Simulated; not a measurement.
MoIr: stable or not

It was relaxed at this level from a cell as deposited in COD.

Computed with DFT PBE, scalar-relativistic, plane waves, PAW. Cutoff 420 eV, Γ-centred 10×16×10 mesh (4-atom cell), Gaussian smearing of 0.10 eV, no spin polarisation.

```
CELL_PARAMETERS angstrom
4.45569 0.00000 0.00000
0.00000 2.77326 0.00000
0.00000 0.00000 4.84332
ATOMIC_POSITIONS crystal
Mo 0.25000 0.00000 0.17050
Mo 0.75000 0.00000 0.82950
Ir 0.25000 0.50000 0.67543
Ir 0.75000 0.50000 0.32457
```

Energies over the elements count from the elements' standard structures at the same level, with no fitted energy shifts.

**Question.** These tests were run: energy against the elements; phonons at Γ. What do they show?

**Answer.**

```json
{"test": "energy against the elements", "result": "−0.33 eV/atom"}
{"test": "phonons at Γ", "result": "lowest optical mode 107 cm⁻¹"}
```

It fails none of these tests. Competing phases weren't compared here. Phonons away from Γ weren't computed.

Spin–orbit coupling, which can matter for Ir, is left out. The run for the phonons used a 10×16×10 k mesh and Fermi–Dirac smearing of 0.15 eV.

Time and hardware: 5 of the runs behind this needed 11 s to 30 min of wall time each (median 84 s), on one thread of Intel Xeon at 2.5 GHz (Skylake/Cascade Lake). The hosts were shared, so the times are rough. The program was a development build.
